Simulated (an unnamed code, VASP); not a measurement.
**Two plane-wave programs on BaO2**

INCAR

```
  PREC = Accurate
  ENCUT = 520
  EDIFF = 1E-6
  ISMEAR = 0
  SIGMA = 0.1
  LREAL = False
  LASPH = True
  NELM = 100
  ALGO = Normal
  ISIF = 2
  LWAVE = False
  LCHARG = True
  GGA = PE
  LELF = True
  LVHAR = True
  NBANDS = 18
```

Contents of KPOINTS:

```
Automatic mesh
0
Gamma
  6 6 6
```

Contents of POSCAR:

```
BaO2
1.0
   -1.9190070000      1.9190070000      3.4491000000
    1.9190070000     -1.9190070000      3.4491000000
    1.9190070000      1.9190070000     -3.4491000000
Ba O
1 2
Direct
    0.0000000000      0.0000000000      0.0000000000
    0.3916640000      0.3916640000      0.0000000000
    0.6083360000      0.6083360000      0.0000000000
```

Input for the unnamed code:

```yaml
crystal:
  lattice:
    - [-1.919007, 1.919007, 3.4491]
    - [1.919007, -1.919007, 3.4491]
    - [1.919007, 1.919007, -3.4491]
  atoms:
    - { symbol: Ba, position: [0.0, 0.0, 0.0] }
    - { symbol: O, position: [0.391664, 0.391664, 0.0] }
    - { symbol: O, position: [0.608336, 0.608336, 0.0] }
basis:
  ecutwfc: 420
kpoints:
  mp_grid: { grid: [6, 6, 6] }
hamiltonian:
  xc: pbe
scf:
  occupations: { method: gaussian, width: 0.1 }
output:
  forces: true
  stress: true
  eigenvalues: true
```

The cell is a database's computed one.

Alike in both runs: task single point; functional PBE; k mesh 6 × 6 × 6; occupations gaussian, width 0.1 eV; no spin polarisation.

```csv
,VASP,unnamed code
version,VASP 6.6.1,unnamed code
potentials or method,"VASP PAW PBE potentials, release 64 (Ba_sv, O)","scalar-relativistic, plane waves, PAW"
plane-wave cutoff (eV),520,420
valence electrons in the cell,22,22
```

|  | VASP | unnamed code | unnamed code less VASP |
| --- | --- | --- | --- |
| gap on the k mesh at the Fermi level (eV) | 2.22 | 2.31 | +0.099 |
| least direct gap on the mesh (eV) | 2.22 | 2.31 | +0.099 |
| pressure (GPa) | 1.9 | 0.0 | -1.92 |
| largest component of the traceless stress (GPa) | 0.43 | 0.01 | -0.426 |
| rms of the force components (eV/Å) | 0.055 | 0.042 | -0.0135 |

Atom by atom the forces differ by 0.097 eV/Å (rms over components).

Caveats: spin-orbit coupling is left out, which moves the levels of the heavy elements. A k mesh can miss the band edges.
